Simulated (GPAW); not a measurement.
Runs of GPAW 26.7.0 on LaBi. It takes space group Fm-3m (No. 225, cubic). The conventional cell has a = 6.565 Å, b = 6.565 Å, c = 6.565 Å, α = 90.00°, β = 90.00°, γ = 90.00°. Bi (site symmetry m-3m) has 6 La at 3.28 Å as nearest neighbours. Around La (site symmetry m-3m) lie 6 Bi at 3.28 Å. 

```csv
level,potentials or basis,eigensolver,older calculator (legacy_gpaw),gap on the mesh (eV),pressure (GPa)
TPSS,"GPAW PAW data sets (gpaw-data 1.2.1), pw",davidson,-,none,(a)
SCAN,"GPAW PAW data sets (gpaw-data 1.2.1), pw",-,-,none,1.3
LDA,"the program's PAW data sets (release 1.2.1) made for this functional, pw",-,-,none,-1.5
optB88-vdW,"GPAW PAW data sets (gpaw-data 1.2.1), pw",-,yes,none,-
r2SCAN,"GPAW PAW data sets (gpaw-data 1.2.1), pw",-,-,none,(b)
PBE,"GPAW PAW data sets (gpaw-data 1.2.1), pw",-,-,none,2.3
vdW-DF-cx,"GPAW PAW data sets (gpaw-data 1.2.1), pw",-,-,none,-
vdW-DF2,"GPAW PAW data sets (gpaw-data 1.2.1), pw",-,-,none,-
```

Alike in all rows: task single point; no spin polarisation; cell as given; k mesh 7 × 7 × 7; cutoff (eV) 800; smearing fermi-dirac 0.05 eV.

Fill in the values left out.

(a) 1.8; (b) 2.6.

Caveats: one-centre terms of the f shell are cut off; spin-orbit coupling is left out, which moves the levels of the heavy elements; the PAW data sets were made with another functional, which shifts forces and pressure a little (some runs).

A k mesh can miss the band edges, and the runs leave out spin-orbit coupling on Bi, La.

A gap of «none» marks a metal or a gap under the smearing width.

Timing: 8 timed runs behind this (inputs of 2 atoms) took 36 s to 3.1 min of wall time each (median 41 s), on one thread of Arm Neoverse V1. Of these: LDA single point, 36 s; PBE single point, 36 s; optB88-vdW single point, 40 s; vdW-DF2 single point, 42 s; TPSS single point, 2.4 min; r2SCAN single point, 3.1 min. Each time covers all that its run computed. The hosts were shared with other jobs.
